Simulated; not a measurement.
Deforming TlF

```
CELL_PARAMETERS angstrom
-1.88550 1.88550 3.05750
1.88550 -1.88550 3.05750
1.88550 1.88550 -3.05750
ATOMIC_POSITIONS crystal
Tl 0.00000 0.00000 0.00000
F 0.50000 0.50000 0.00000
```

Atoms are numbered in the order listed.

The geometry is COD entry 1542071, unchecked; take it as a test cell.

No spin–orbit coupling, which matters for the heavy atoms here.

Computed with DFT, PBE, all-electron PAW with datasets made for the crystal, scalar-relativistic.

Sampling and basis: a Γ-centred 10×10×10 k mesh, Fermi–Dirac smearing of 0.02 eV, cutoff 260 eV (chosen by the program for this cell), no spin polarisation.

The unchanged cell is at 3.41 GPa.

x, y and z are the Cartesian axes of the cell as listed; fractional coordinates follow a strain, and an engineering shear is twice the off-diagonal strain component.

Vzz stands for the principal value of largest size of the field-gradient tensor, whatever its axis.

No spin–orbit coupling: at heavy atoms the gradients can be off by tens of per cent for that reason.

With equal xy, yz and zx engineering shear strains of +1.5 %: energy change under 1 meV/atom; stress change (xx, yy, zz, yz, xz, xy) 0.02, 0.02, 0.01, -0.04, -0.04, -0.53 GPa, compression positive; Vzz in 10²¹ V/m²: Tl1 15.39 → 15.42 (η = 0.24), F2 -0.20 → -0.21 (η = 0.00); gap on the k mesh 1.97 → 1.93 eV.

With xy engineering shear strain of -1.5 %: energy change under 1 meV/atom; stress change (xx, yy, zz, yz, xz, xy) 0.03, 0.03, 0.01, 0.00, 0.00, 0.53 GPa, compression positive; Vzz in 10²¹ V/m²: Tl1 15.39 → 15.41 (η = 0.24), F2 -0.20 → -0.20 (η = 0.07); gap on the k mesh 1.97 → 1.97 eV.

With atom 1 (Tl) moved by (0.0800, 0.0000, 0.0000) Å: energy change +2 meV/atom; stress change (xx, yy, zz, yz, xz, xy) 0.11, 0.13, 0.03, 0.00, 0.00, 0.00 GPa, compression positive; change of the force on Tl1 (-0.077, 0.000, 0.000) eV/Å; Vzz in 10²¹ V/m²: Tl1 15.39 → 15.69 (η = 0.02), F2 -0.20 → -0.22 (η = 0.43); gap on the k mesh 1.97 → 1.97 eV.

**Question.** What force constant does this one finite step give for Tl1 along its displacement (all its periodic images move with it)?

**Answer.** k = −ΔF·u/|u|² = 0.97 eV/Å², so the force pulls the atom back.

Time and hardware: 4 timed runs behind this (inputs of 2 atoms) took 13 to 30 s of wall time each, on one thread of Arm Neoverse V1 or Intel Xeon 6975P-C (Granite Rapids). Launch command: `dft run input.yaml --threads 1 --pin off --max-ram 2048MiB --backend cpu --events-out ev --progress --plain --runs-dir out`. The hosts were shared with other jobs. The program was a development build.
